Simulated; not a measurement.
# IrCl3, one structure, two calculations

Cell: a computed structure from the Materials Project (it need not be an observed phase), taken as it stands.

```
CELL_PARAMETERS angstrom
3.56346 -4.95784 0.00000
3.56346 4.95784 0.00000
-3.52778 0.00000 10.50173
ATOMIC_POSITIONS crystal
Ir 0.79140 0.04161 0.58312
Ir 0.20860 0.95839 0.41688
Ir 0.04161 0.79140 0.08312
Ir 0.95839 0.20860 0.91688
Cl 0.65280 0.90359 0.75053
Cl 0.81406 0.03955 0.07490
Cl 0.18594 0.96045 0.92510
Cl 0.26092 0.53490 0.07380
Cl 0.03955 0.81406 0.57490
Cl 0.09641 0.34720 0.74947
Cl 0.34720 0.09641 0.24947
Cl 0.90359 0.65280 0.25053
Cl 0.96045 0.18594 0.42510
Cl 0.73908 0.46510 0.92620
Cl 0.53490 0.26092 0.57380
Cl 0.46510 0.73908 0.42620
```

Atoms are numbered from 1 in the order listed; like atoms form one site, named after its first atom.

First run. All values are calculated (DFT, PBE, plane waves and PAW, scalar-relativistic, 420 eV cutoff, Γ-centred 5×5×3 k-points, Fermi–Dirac smearing 0.02 eV), not measured.

```tsv
site	atom	V_zz (10²¹ V/m²)	η
Ir	1	2.51	0.48
Cl5	5	-23.4	0.40
Cl6	6	-23.3	0.42
```

Second run. The same atoms and settings, except that the functional is r2SCAN and the cutoff is 500 eV.

(1) Given the first result, estimate the second.

## Answers

(1) 

```
site  atom   V_zz     η  change of V_zz
  Ir     1   2.57  0.39           +0.06
 Cl5     5  -22.5  0.43           +0.92
 Cl6     6  -22.3  0.44           +0.92
```

The largest change of V_zz is on Cl5, from -23.4 to -22.5. In per cent, |V_zz| changes by +2 on Ir, -4 on Cl (all sites that start above 0.5).

Spin–orbit coupling is left out, which by the program's warning shifts gradients at and beside heavy atoms such as Ir by some per cent, and by up to a factor of two.

Time and hardware: of two timed runs behind this (inputs of 16 atoms), the shorter took 32 s of wall time and the longer 59 s, on one thread of Intel Xeon 6975P-C (Granite Rapids). Launch command: `dft run input.yaml --threads 1 --pin off --max-ram 2560MiB --backend cpu --events-out ev --progress --plain --runs-dir out`. The hosts were shared with other jobs. The program was a development build.
